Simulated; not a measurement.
## TiOs: energy against volume and a worked fit

```
Os Ti
1.0
     3.08000    0.00000    0.00000
     0.00000    3.08000    0.00000
     0.00000    0.00000    3.08000
Os Ti
1 1
Direct
  0.00000 0.00000 0.00000
  0.50000 0.50000 0.50000
```

The cell was scaled at fixed shape and fractions and run with an electronic-structure code, all-electron LAPW, scalar-relativistic; PBEsol, k mesh 9 × 9 × 9 on the cell of 2 atoms, fermi-dirac occupations of 0.05 eV, no spin polarisation, no spin-orbit coupling. Energies are those that the program minimises, any entropy of the smearing included. For a metal such a mesh isn't converged to the digits shown.

| V (Å³/atom) | energy over the lowest row (meV/atom) |
| --- | --- |
| 13.7325 | 23.98 |
| 14.0247 | 6.43 |
| 14.3169 | 0.00 |
| 14.6091 | ? |
| 14.9012 | 15.93 |
| 15.1934 | 36.37 |
| 15.4856 | 64.03 |

Question: Fit the third-order Birch-Murnaghan form, give V0, B0 and B′, and predict the energy left open.

Answer: With y = (V0/V)^(2/3), E = E0 + (9 V0 B0/16) [(y - 1)³ B′ + (y - 1)² (6 - 4y)]. Least squares through the rows shown give V0 = 14.3551 Å³/atom, E0 = -0.09 meV, B0 = 264.0 GPa (1 eV/Å³ = 160.218 GPa) and B′ = 4.32, with a largest miss of 0.01 meV. At V = 14.6091 the form with these constants gives 3.50 meV; the run gave 3.50 meV an atom.

Timing: the PBEsol equation of state behind this (2 atoms in its input) took 93 s of wall time on one thread of AMD EPYC 7R13 (Zen 3). The host was shared, and the program was a development build.
